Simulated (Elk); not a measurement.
**A series in space group Fm-3m**

All 4 crystals share space group Fm-3m (No. 225) and the same kinds of sites, 2 atoms in the primitive cell. They are database entries and needn't be the stable phases. The set is a selection: crystals with gaps under 0.25 eV or an unconverged potential were left out. Cells are as listed.

Quantity: Kohn-Sham gaps on a k mesh. Level: TB-mBJ, all-electron APW+lo in Elk 11.2.3 with local patches, scalar-relativistic. Semilocal means LDA or PBEsol, as marked.

| crystal | cell (conventional) | k mesh | smearing (eV) | semilocal | semilocal gap (eV) | TB-mBJ gap (eV) | c |
| --- | --- | --- | --- | --- | --- | --- | --- |
| KCl | a = 6.293 Å | 12×12×12 | 0.03 | LDA | ? | ? | ? |
| RbCl | a = 6.548 Å | 12×12×12 | 0.03 | PBEsol | 4.92 | 8.04 | 1.40 |
| CsH | a = 6.376 Å | 12×12×12 | 0.03 | PBEsol | 2.15 | 4.37 | 1.31 |
| KF | a = 5.344 Å | 10×10×10 | 0.03 | LDA | 5.80 | 10.20 | 1.53 |

**Question.** What did the calculation give for KCl?

**Answer.** semilocal gap = 4.75 eV, TB-mBJ gap = 8.33 eV, c = 1.41.

Known limits: TB-mBJ has no energy functional, levels alone carry meaning; no spin-orbit coupling on heavy atoms (RbCl, CsH); the listed cell is idealised, measured hot or off later refinements (RbCl).

Timing: 8 timed runs behind this (inputs of 2 atoms) took 3 to 14 s of wall time each (median 11 s), on one thread of various Arm Neoverse and Intel Xeon processors. Launch command: `OMP_NUM_THREADS=1 elk`. The hosts were shared with other jobs, which can slow a run.
